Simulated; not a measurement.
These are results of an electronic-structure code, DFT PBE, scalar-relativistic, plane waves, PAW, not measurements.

Plane waves to 420 eV, a k mesh through Γ of 10×10×10 on the computed 9-atom cell and Gaussian smearing (0.10 eV); no spin polarisation.

```yaml
crystal:
  lattice:
    - [-4.49400, 4.49400, 1.61200]
    - [4.49400, -4.49400, 1.61200]
    - [4.49400, 4.49400, -1.61200]
  atoms:
    - { symbol: V, position: [0.38179, 0.31669, 0.70323] }
    - { symbol: V, position: [0.31000, 0.62000, 0.93000] }
    - { symbol: V, position: [0.62000, 0.69000, 0.31000] }
    - { symbol: V, position: [0.69000, 0.38000, 0.07000] }
    - { symbol: V, position: [0.00000, 0.00000, 0.00000] }
    - { symbol: S, position: [0.28000, 0.06000, 0.34000] }
    - { symbol: S, position: [0.06000, 0.72000, 0.78000] }
    - { symbol: S, position: [0.72000, 0.94000, 0.66000] }
    - { symbol: S, position: [0.94000, 0.28000, 0.22000] }
```

(1) Is this geometry at equilibrium? Which atom feels the largest force?

(2) Give all forces and the stress.

Spin polarisation was left out, and a magnetic state may lie lower.

## Answers

(1) It isn't. Atom 1 (V) feels (-1.67, -0.65, 0.08) eV/Å, 1.794 eV/Å in size.

(2)
```csv
atom,Fx,Fy,Fz
V1,-1.668,-0.654,0.085
V2,0.396,-0.978,-0.001
V3,1.040,0.316,-0.009
V4,-0.353,0.995,0.000
V5,0.345,0.249,-0.023
S6,0.497,-0.868,-0.006
S7,0.907,0.454,-0.025
S8,-0.255,0.798,-0.023
S9,-0.908,-0.313,0.003
```
Stress (GPa, compression positive):
```
-4.02 -0.25 -0.03
-0.25 -4.21 -0.03
-0.03 -0.03 -1.76
```

Cost: 1 run of about 5.3 core-minutes, on AMD EPYC 7R43 (Zen 3) (shared hosts).